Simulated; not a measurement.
Crystal: MnSe.

```xyz
2
Lattice="0.0000 2.7343 2.7343 2.7343 0.0000 2.7343 2.7343 2.7343 0.0000" Properties=species:S:1:pos:R:3 pbc="T T T"
Se    2.7343    2.7343    2.7343
Mn    0.0000    0.0000    0.0000
```

The cell is a database's computed one.

Base run:

```yaml
Program: an electronic-structure code
Functional: revPBE
Potentials_or_basis: built-in PAW
Cutoff: "420 eV (not typed: the program's choice for these potentials)"
k_mesh: 8 × 8 × 8
Occupations: fermi-dirac, width 0.05 eV
Spin: collinear spin, ferromagnetic start
Starting_moments: "[0.0, 4.0] μB"
```

Its results: band gap on the k mesh none (metal or under the smearing width); pressure -0.3 GPa; net moment 4.75 μB per cell; site moments Se +0.11; Mn +4.31 μB.

Task: The run is repeated on the same cell with these changes: functional from revPBE to RPBE; occupations from fermi-dirac, width 0.05 eV to gaussian, width 0.05 eV. What comes out?

Result: Band gap on the k mesh none (metal or under the smearing width); pressure 0.3 GPa; net moment 4.75 μB per cell; site moments Se +0.11; Mn +4.32 μB.

Caveats: a cell with one magnetic atom can't hold antiferromagnetic order, which such compounds often take; semilocal functionals often make such compounds metallic where correlation or magnetic order opens a gap, which also shifts bond lengths; the PAW data sets come from PBE, with cores solved anew for the run's functional, which leaves a small shift of forces and pressure.

Wall time of the runs with 2 atoms in the input: RPBE single point, 2.5 s on 2 threads of Arm Neoverse V2; revPBE band structure, 5.4 s on 2 threads of Arm Neoverse V1. Launch command: `dft run input.yaml --threads 2 --pin off --max-ram 5632MiB --backend cpu --events-out ev --progress --plain --runs-dir out`. The times give a sense of scale, and aren't a controlled comparison. The hosts were shared, and the program was a development build.
